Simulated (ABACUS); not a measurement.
Set up this calculation in ABACUS 3.10.1, as the native input.

- Task: single point
- Functional: PBE
- Potentials or basis: PseudoDojo NC SR 0.4.1 PBE standard
- Cutoff: 993 eV
- Density cutoff: 3973 eV
- Basis: plane waves
- k mesh: 3 × 7 × 6
- Occupations: fermi-dirac, width 0.05 eV
- Spin: no spin polarisation
- Radial cutoff of the potentials (pseudo_rcut): 10 bohr
- SCF threshold on the density: 1e-08
- Max SCF steps: 100
- Eigensolver: dav
- Mixing: broyden
- Mixing share: 0.7
- Symmetry key: 1
- Bands: 48

Crystal: SnS.

```xyz
8
Lattice="11.2000 0.0000 0.0000 0.0000 3.9870 0.0000 0.0000 0.0000 4.3340" Properties=species:S:1:pos:R:3 pbc="T T T"
Sn    9.8627    2.9903    3.8148
Sn    6.9373    0.9968    1.6478
Sn    4.2627    2.9903    2.6862
Sn    1.3373    0.9968    0.5192
S     1.6710    2.9903    2.2567
S     3.9290    0.9968    0.0897
S     7.2710    2.9903    4.2443
S     9.5290    0.9968    2.0773
```

These files were run (other wordings do the same):

INPUT

```
INPUT_PARAMETERS
suffix              SnS
calculation         scf
basis_type          pw
pseudo_dir          ./
symmetry            1
dft_functional      pbe
ecutwfc             73
pseudo_rcut         10
nspin               1
nbands              48
ks_solver           dav
smearing_method     fd
smearing_sigma      0.00367493
scf_thr             1e-08
scf_nmax            100
mixing_type         broyden
mixing_beta         0.7
cal_force           1
cal_stress          1
kpar                4
```

STRU

```
ATOMIC_SPECIES
Sn 118.7100 Sn.upf
S 32.0600 S.upf

LATTICE_CONSTANT
1.8897261246

LATTICE_VECTORS
11.2000000000 0.0000000000 0.0000000000
0.0000000000 3.9870000000 0.0000000000
0.0000000000 0.0000000000 4.3340000000

ATOMIC_POSITIONS
Direct

Sn
0.0
4
0.8806000000 0.7500000000 0.8802000000 1 1 1
0.6194000000 0.2500000000 0.3802000000 1 1 1
0.3806000000 0.7500000000 0.6198000000 1 1 1
0.1194000000 0.2500000000 0.1198000000 1 1 1

S
0.0
4
0.1492000000 0.7500000000 0.5207000000 1 1 1
0.3508000000 0.2500000000 0.0207000000 1 1 1
0.6492000000 0.7500000000 0.9793000000 1 1 1
0.8508000000 0.2500000000 0.4793000000 1 1 1
```

KPT

```
K_POINTS
0
Gamma
3 7 6 0 0 0
```

Potentials or basis: PseudoDojo NC SR 0.4.1 PBE standard, plane waves.

The run is started by

```bash
$ OMP_NUM_THREADS=1 mpirun -np 4 abacus > log
```

It gave:

The pressure is 2.5 GPa. The largest force is 0.165 eV/Å. The band gap on the k mesh is 0.94 eV, indirect (least direct gap 1.00 eV).

Caveat: there are fewer bands than atomic start orbitals, so a level may be missed at k points of high symmetry; spin-orbit coupling is left out, which moves the levels of the heavy elements; an odd mesh through Γ misses points on the zone boundary, where band edges often lie.

Run time: 54 s on 4 MPI ranks on AMD EPYC 9R45 96-Core Processor (Zen 5) (shared host), peak memory 1.5 GiB a rank.
